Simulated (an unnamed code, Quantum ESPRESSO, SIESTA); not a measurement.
**LaSb: programs and potentials compared**

```
La Sb
1.0
     0.00000    3.24500    3.24500
     3.24500    0.00000    3.24500
     3.24500    3.24500    0.00000
La Sb
1 1
Direct
  0.00000 0.00000 0.00000
  0.50000 0.50000 0.50000
```

Alike in all runs: task band structure; functional PBEsol; k mesh 7 × 7 × 7; occupations fermi-dirac, width 0.05 eV; no spin polarisation; no spin-orbit coupling. Pressure is positive in compression and, in plane waves, holds the error of the finite cutoff.

| program and potentials | plane-wave cutoff (eV) | notes | pressure (GPa) |
| --- | --- | --- | --- |
| Quantum ESPRESSO, GBRV 1.5 PBEsol | 612 | - | -1.04 |
| SIESTA, files PseudoDojo sr-pbesol-0.4.1-standard, DZP (energy shift 0.003 Ry; two zetas on semicore shells) | - | atomic basis | -0.25 |
| unnamed code, all-electron LAPW, scalar-relativistic | - | - | -0.92 |

The pressure spans -1.04 (Quantum ESPRESSO, GBRV 1.5 PBEsol) to -0.25 GPa (SIESTA, files PseudoDojo sr-pbesol-0.4.1-standard, DZP (energy shift 0.003 Ry; two zetas on semicore shells)), with all-electron results at -0.92. Rows in atomic bases carry the error of their basis and grid, which can be large.

The functional is the same throughout but for its coding, so the spread measures potentials, basis and numerics; runs on potential files found faulty are left out.

Wall time with 2 atoms in the input: PBEsol band structure in the unnamed code, 4.5 s on 2 threads of AMD EPYC 7R43 (Zen 3). Time covers all that its run computed. The hosts were shared with other jobs. The unnamed code was a development build. The version of Quantum ESPRESSO was 7.5.
